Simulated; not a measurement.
The system is B2Ru.

```
CELL_PARAMETERS angstrom
2.86500 0.00000 0.00000
0.00000 4.64500 0.00000
0.00000 0.00000 4.04500
ATOMIC_POSITIONS crystal
Ru 0.50000 0.50000 0.15080
Ru 0.00000 0.00000 0.84920
B 0.50000 0.69100 0.63900
B 0.50000 0.30900 0.63900
B 0.00000 0.19100 0.36100
B 0.00000 0.80900 0.36100
```

Base run:

| Property | Result |
| --- | --- |
| Program | unnamed code |
| Functional | PBEsol |
| Potentials or basis | all-electron LAPW, scalar-relativistic |
| Cutoff | 278 eV |
| Density cutoff | 1112 eV |
| Basis error allowed | 0.002 eV/atom |
| k mesh | 9 × 6 × 7 |
| Occupations | fermi-dirac, width 0.05 eV |
| Spin | no spin polarisation |

Its results: pressure -4.8 GPa; largest force 0.485 eV/Å.

Q: The run is repeated on the same cell with these changes: functional from PBEsol to r2SCAN. What comes out?

A: Pressure -1.0 GPa; largest force 0.477 eV/Å.

Not every run made on this cell is shown here.

Wall time of the runs with 6 atoms in the input: PBEsol band structure, 22 s; r2SCAN band structure, 24 s. They ran on 4 threads of Arm Neoverse V1. The times give a sense of scale, and aren't a controlled comparison. The hosts were shared, so the times are rough. The program was a development build.
